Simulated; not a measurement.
Space group Pm-3m (No. 221). a = 5.766 Å, b = 5.766 Å, c = 5.766 Å, α = 90.00°, β = 90.00°, γ = 90.00°
```csv
atom,site,symmetry,x,y,z
Cs,1a,m-3m,0.0000,0.0000,0.0000
Ca,1b,m-3m,0.5000,0.5000,0.5000
Br,3c,4/mm.m,0.5000,0.0000,0.5000
```

Equation of state of this CsCaBr3 structure (not necessarily the ground state), with shape and atoms relaxed at each volume where symmetry leaves them free. Theory: DFT PBE, scalar-relativistic, plane waves, PAW.

Cutoff 420 eV; k points 4×4×4 on the computed 5-atom cell (Γ-centred); Gaussian smearing, width 0.02 eV; no spin polarisation.

| V (Å³/atom) | E − E(largest V) (meV/atom) | P (GPa) | gap on mesh (eV) |
| --- | --- | --- | --- |
| 33.737 | 23.85 | 3.37 | 4.69 |
| 34.887 | 3.59 | 2.31 | 4.67 |
| 36.037 | -9.66 | 1.41 | 4.58 |
| 37.187 | -16.99 | 0.65 | 4.48 |
| 38.337 | -19.32 | 0.01 | 4.39 |
| 39.487 | -17.42 | -0.53 | 4.31 |
| 40.637 | -11.94 | -0.99 | 4.22 |
| 42.171 | 0.00 | -1.49 | 4.12 |

Task: Fit a third-order Birch–Murnaghan equation to E(V).

Result: V0 = 38.36 Å³/atom, B0 = 20 GPa, B0' = 4.6.

Spin-orbit coupling is left out, which matters for the bands of heavy elements.

Symmetry holds off the tilts and polar distortions that many cubic perovskites undergo.

Wall times with 5 atoms in the input, where recorded: PBE single point (7 runs), 2.5 to 2.9 s each; PBE cell relaxation, 12 s. They ran on one thread of Intel Xeon Platinum 8375C (Ice Lake). The times give a sense of scale, and aren't a controlled comparison. The hosts were shared, and the program was a development build.
